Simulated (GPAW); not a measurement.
Runs of GPAW 26.7.0 on TePtSe. Symmetry: P3m1, No. 156, trigonal system. Conventional cell: a = 3.908 Å, b = 3.908 Å, c = 5.342 Å, α = 90.00°, β = 90.00°, γ = 120.00°. Pt (site symmetry 3m) is surrounded by 3 Se at 2.59 Å and 3 Te at 2.65 Å. Te (site symmetry 3m) is surrounded by 3 Pt at 2.65 Å. Se (site symmetry 3m) has 3 Pt at 2.59 Å as nearest neighbours. The cell comes from a database or a generator and needn't be the stable form of this composition.

```csv
task,level,potentials or basis,cell,cutoff (eV),maxiter,optimizer,fmax,max steps,convergence,gap on the mesh (eV),pressure (GPa),relaxed volume (Å³/atom),largest force (eV/Å)
relaxation of cell and atoms,PBEsol+D3,"PAW data sets generated in the run's folder for this functional, pw",relaxed,600,150,BFGS,0.02 eV/Å,60,density=1e-05 forces=0.0001,none,0.1,(b),0.02
relaxation of cell and atoms,PBEsol+D3(BJ),"PAW data sets generated in the run's folder for this functional, pw",relaxed,600,150,BFGS,0.02 eV/Å,60,density=1e-05 forces=0.0001,none,0.0,(c),0.01
relaxation of cell and atoms,PBEsol,"PAW data sets generated in the run's folder for this functional, pw",relaxed,600,150,BFGS,0.02 eV/Å,60,density=1e-05 forces=0.0001,none,0.0,21.80,0.01
single point,LDA,"the program's PAW data sets (release 1.2.1) made for this functional, pw",as given,450,120,-,-,-,default,none,(d),-,0.24
band structure,LDA,"the program's PAW data sets (release 1.2.1) made for this functional, pw",as given,600,150,-,-,-,-,-,-5.1,-,0.24
band structure,r2SCAN,"GPAW PAW data sets (gpaw-data 1.2.1), pw",as given,600,150,-,-,-,-,-,-0.3,-,(a)
relaxation of cell and atoms,PBEsol+D4,"PAW data sets generated in the run's folder for this functional, pw",relaxed,600,150,BFGS,0.02 eV/Å,60,density=1e-05 forces=0.0001,none,0.0,21.12,0.01
relaxation of cell and atoms,PBEsol+D3(BJ)+ATM,"PAW data sets generated in the run's folder for this functional, pw",relaxed,600,150,BFGS,0.02 eV/Å,60,density=1e-05 forces=0.0001,none,0.1,20.89,0.02
band structure,PBEsol,"PAW data sets generated in the run's folder for this functional, pw",as given,600,150,-,-,-,-,-,-2.8,-,0.05
```

Alike in all rows: no spin polarisation; k mesh 6 × 6 × 4; smearing fermi-dirac 0.05 eV.

Question: Fill in the values left out.

Answer: (a) 0.10; (b) 20.85; (c) 20.74; (d) -5.4.

Caveats: the real-space grid changes only in steps as the cell moves (some runs); pairwise dispersion overbinds metals, which lowers pressure and volume (some runs); the cutoff is short for stress and forces, so pressures can be off by a GPa or more (some runs); the PAW data sets were made with another functional, which shifts forces and pressure a little (some runs).

A k mesh can miss the band edges, and the runs leave out spin-orbit coupling on Pt, Se, Te.

A gap of «none» marks a metal or a gap under the smearing width.

Not every run made on this cell is shown here.

Timing: 9 timed runs behind this (inputs of 3 atoms) took 13 s to 11 min of wall time each (median 6.8 min), on one thread of Arm Neoverse V1 or Arm Neoverse V2. Among them: LDA single point, 13 s; LDA band structure, 86 s; r2SCAN band structure, 4.1 min; PBEsol+D3(BJ) cell relaxation, 6.8 min; PBEsol+D3 cell relaxation, 7.4 min; PBEsol+D4 cell relaxation, 11 min. This isn't a like-for-like benchmark. The hosts were shared, so the times are rough.
